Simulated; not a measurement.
**Ta: W on the Ta sites**

These are results of DFT r2SCAN, scalar-relativistic, plane waves, PAW, not measurements. (500 eV cutoff, 14×14×14 k-mesh, Gaussian smearing of 0.10 eV, no spin polarisation)

Starting point, cell and atoms relaxed:

```yaml
crystal:
  lattice:
    - [3.30466, 0.00000, 0.00000]
    - [0.00000, 3.30466, 0.00000]
    - [-1.65233, -1.65233, 4.95700]
  atoms:
    - { symbol: Ta, position: [0.00000, 0.00000, 0.00000] }
    - { symbol: Ta, position: [0.33333, 0.33333, 0.66667] }
    - { symbol: Ta, position: [0.66667, 0.66667, 0.33333] }
```

W takes some of the 3 Ta sites (atoms counted from 1 in the order above); cell and atoms are relaxed within the symmetry of each ordered start. The mixing energy is per mixed site over the two end members in this structure and cell, which needn't be the stable phases, so a gain doesn't show that the mixture is stable. These are small ordered cells, not random alloys.

Spin–orbit coupling is left out, which can shift energies with elements as heavy as these.

Give the relaxed cell with W on sites 1 3.

```yaml
crystal:
  lattice:
    - [3.19938, 0.00000, 0.00000]
    - [0.00000, 3.19938, 0.00000]
    - [-1.59969, -1.59969, 4.83133]
  atoms:
    - { symbol: W, position: [0.00404, 0.00404, 0.00808] }
    - { symbol: Ta, position: [0.33333, 0.33333, 0.66667] }
    - { symbol: W, position: [0.66262, 0.66262, 0.32525] }
```
Mixing energy -118.8 meV/site, space group I4/mmm (139).

Cost: 4 runs of about 10 core-minutes in all, on Intel Xeon Processor @ 2.70GHz (shared hosts).